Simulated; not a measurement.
SiO$_{2}$: symmetry broken, then relaxed

The calculation used DFT LDA, scalar-relativistic, plane waves, PAW. Cutoff 420 eV, Γ-centred 4×4×4 k-points, Gaussian smearing of 0.05 eV. No spin polarisation. Energies are free energies at this smearing, counted from the undisturbed cell; pressure is positive in compression.

The undisturbed cell (relaxed at this level; this form isn't the usual structure):

```yaml
crystal:
  lattice:
    - [4.95082, 0.00000, 0.00000]
    - [0.00000, 4.95082, 0.00000]
    - [0.00000, 0.00000, 6.88320]
  atoms:
    - { symbol: Si, position: [0.30357, 0.30357, 0.00000] }
    - { symbol: Si, position: [0.19643, 0.80357, 0.25000] }
    - { symbol: Si, position: [0.69643, 0.69643, 0.50000] }
    - { symbol: Si, position: [0.80357, 0.19643, 0.75000] }
    - { symbol: O, position: [0.23764, 0.11173, 0.18256] }
    - { symbol: O, position: [0.38827, 0.73764, 0.43256] }
    - { symbol: O, position: [0.76236, 0.88827, 0.68256] }
    - { symbol: O, position: [0.61173, 0.26236, 0.93256] }
    - { symbol: O, position: [0.73764, 0.38827, 0.56744] }
    - { symbol: O, position: [0.88827, 0.76236, 0.31744] }
    - { symbol: O, position: [0.26236, 0.61173, 0.06744] }
    - { symbol: O, position: [0.11173, 0.23764, 0.81744] }
```

The atoms are displaced (Å, in the unstrained cell):

```csv
atom,ux,uy,uz
Si1,-0.005,-0.006,-0.009
Si2,-0.005,-0.006,-0.009
Si3,-0.005,-0.006,-0.009
Si4,-0.005,-0.006,-0.009
O5,-0.005,-0.006,-0.009
O6,-0.005,-0.006,-0.009
O7,-0.005,-0.006,-0.009
O8,0.060,0.066,0.104
O9,-0.005,-0.006,-0.009
O10,-0.005,-0.006,-0.009
O11,-0.005,-0.006,-0.009
O12,-0.005,-0.006,-0.009
```

Cell and atoms are then relaxed.

Does the relaxation return to the undisturbed structure?

Yes (up to a choice of domain or origin): same space group and volume, and an energy 0.0 meV/atom from it. The disturbance itself cost 10.6 meV/atom. The final space group reads P4_12_12 (tolerance 0.05 Å) and the volume changes by -0.28 %.

Final structure:

```
Si O
1.0
     4.94608    0.00001   -0.00002
     0.00001    4.94661   -0.00003
    -0.00002   -0.00004    6.87663
Si O
4 8
Direct
  0.30412 0.30397 0.00000
  0.19588 0.80397 0.24998
  0.69588 0.69603 0.50001
  0.80412 0.19603 0.75001
  0.23780 0.11254 0.18300
  0.38718 0.73708 0.43296
  0.76217 0.88746 0.68301
  0.61284 0.26294 0.93300
  0.73781 0.38746 0.56701
  0.88718 0.76292 0.31703
  0.26217 0.61254 0.06698
  0.11284 0.23705 0.81701
```

The relaxation, step by step (energy from the first step; small jumps at an unchanged geometry come where the plane waves are selected anew for the new cell):

| step | ΔE (meV/atom) | largest force component (eV/Å) | pressure (GPa) |
| --- | --- | --- | --- |
| 1 | 0.0 | 1.799 | -1.45 |
| 2 | -5.5 | 1.238 | -0.85 |
| 3 | -7.3 | 0.097 | -0.19 |
| 4 | -10.2 | 0.008 | -0.04 |
| 5 | -10.8 | 0.035 | -0.11 |
| 6 | -10.8 | 0.001 | 0.00 |
| 7 | -10.6 | 0.001 | -0.02 |

Cost: 3 runs of about 4.2 core-minutes in all, on Arm Neoverse V2 (shared hosts).